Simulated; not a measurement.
## Relaxation of Co2Ge

Method: DFT PBEsol, scalar-relativistic, plane waves, PAW. (420 eV cutoff, 12×12×8 k-mesh, Gaussian smearing of 0.10 eV, no spin polarisation)

What was changed: biaxial strain in the a-b plane, c and atoms relaxed: +3.0 %.

Command:

```bash
dft run input.yaml --threads 1 --pin off --max-ram 2560MiB --backend cpu --events-out ev --progress --plain --runs-dir out
```

Input:

```yaml
crystal:
  lattice:
    - [4.0658408374, 0.0, 0.0]
    - [-2.0329204187, 3.521121453, 0.0]
    - [0.0, 0.0, 4.8427436776]
  atoms:
    - { symbol: Co, position: [0.6666666667, 0.3333333333, 0.25] }
    - { symbol: Co, position: [0.0, 0.0, 0.5] }
    - { symbol: Co, position: [0.0, 0.0, 0.0] }
    - { symbol: Co, position: [0.3333333333, 0.6666666667, 0.75] }
    - { symbol: Ge, position: [0.3333333333, 0.6666666667, 0.25] }
    - { symbol: Ge, position: [0.6666666667, 0.3333333333, 0.75] }
basis:
  ecutwfc: 420
kpoints:
  mp_grid: { grid: [12, 12, 8] }
hamiltonian:
  xc: pbesol
scf:
  occupations: { method: gaussian, width: 0.1 }
output:
  forces: true
  stress: true
  eigenvalues: true
relax:
  adjacent_minimum: "off"
  f_tol: 0.008
  max_steps: 40
  cell: { stress_tol: 0.015, fix: [a, b, gamma] }
```

F is the free energy. Steps run on the plane waves of an earlier cell, but the last one, and at times one on the way, on a freshly chosen basis, so a repeated geometry can differ a little in energy. The held parts of the cell keep their stress, so P needn't end at zero.

Steps:

```tsv
step	F − F(1) (eV)	largest force component (eV/Å)	V (Å³/atom)	P (GPa)
1	0.0000	0.000	11.555	-8.89
2	-0.0007	0.000	11.576	-9.25
3	-0.0009	0.000	11.594	-9.56
4	-0.0011	0.000	11.594	-9.56
5	-0.0011	0.000	11.595	-9.56
6	-0.0011	0.000	11.595	-9.56
```

Relaxed structure:

```xyz
6
Lattice="4.0658 0.0000 0.0000 -2.0329 3.5211 0.0000 0.0000 0.0000 4.8594" Properties=species:S:1:pos:R:3 pbc="T T T"
Co    2.0329    1.1737    1.2149
Co    0.0000    0.0000    2.4297
Co    0.0000    0.0000    0.0000
Co    0.0000    2.3474    3.6446
Ge    0.0000    2.3474    1.2149
Ge    2.0329    1.1737    3.6446
```

It takes space group P6_3/mmc (No. 194, hexagonal). Conventional cell: a = 4.066 Å, b = 4.066 Å, c = 4.859 Å, α = 90.00°, β = 90.00°, γ = 120.00°. Co (site symmetry -6m2) has 5 Ge at 2.35 to 2.43 Å and 6 Co at 2.64 Å as nearest neighbours. Co (site symmetry -3m) is surrounded by 8 Co at 2.43 to 2.64 Å and 6 Ge at 2.64 Å. Around Ge (site symmetry -6m2) lie 11 Co at 2.35 to 2.64 Å.

The run converged. Time: 77 s on 1 thread of Intel(R) Xeon(R) 6975P-C (Granite Rapids), on a shared host, peak memory 0.64 GiB.